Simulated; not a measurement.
Input and command of a plane-wave DFT calculation:

```yaml
crystal:
  lattice:
    - [4.646770814, 0.0, 0.0]
    - [0.0, 6.5715263064, 0.0]
    - [0.0, 0.0, 25.970156221]
  atoms:
    - { symbol: Hg, position: [0.5, 0.5, 0.3272987628] }
    - { symbol: Te, position: [0.0, 0.25, 0.3272987628] }
    - { symbol: Hg, position: [0.0, 0.0, 0.4167624298] }
    - { symbol: Te, position: [0.5, 0.75, 0.4167624298] }
    - { symbol: Hg, position: [0.5, 0.5146504311, 0.513472772] }
    - { symbol: Te, position: [0.0, 0.2657254796, 0.5049513309] }
    - { symbol: Hg, position: [0.0, -0.0537094881, 0.5742999151] }
    - { symbol: Te, position: [0.5, 0.7458401507, 0.6043157707] }
    - { symbol: B, position: [0.5, 0.7458401507, 0.6897985064] }
basis:
  ecutwfc: 500
kpoints:
  mp_grid: { grid: [6, 5, 1] }
hamiltonian:
  xc: r2scan
scf:
  occupations: { method: gaussian, width: 0.1 }
output:
  forces: true
  eigenvalues: true
  write_density: true
  write_potential: true
  elf: true
  volumetric_format: npy
relax:
  adjacent_minimum: "off"
  f_tol: 0.03
  max_steps: 70
  constraints: [{ sites: [0, 1, 2, 3] }]
efield:
  axis: 3
  dipole_correction: true
  ramp_width: 0.04
```

```bash
dft run input.yaml --threads 4 --pin off --max-ram 10240MiB --backend cpu --events-out ev --progress --plain --runs-dir out
```

Processor: Intel(R) Xeon(R) 6975P-C (Granite Rapids), 4 threads, on a host shared with other jobs.

Estimate time, memory and problem size.

About 23 min on 4 threads of Intel(R) Xeon(R) 6975P-C (Granite Rapids), on a shared host, peak memory 3.8 GiB. It solves 89 bands at 12 k points (the mesh reduced by symmetry) with about 20149 plane waves, in 409 SCF iterations over 55 ionic steps.
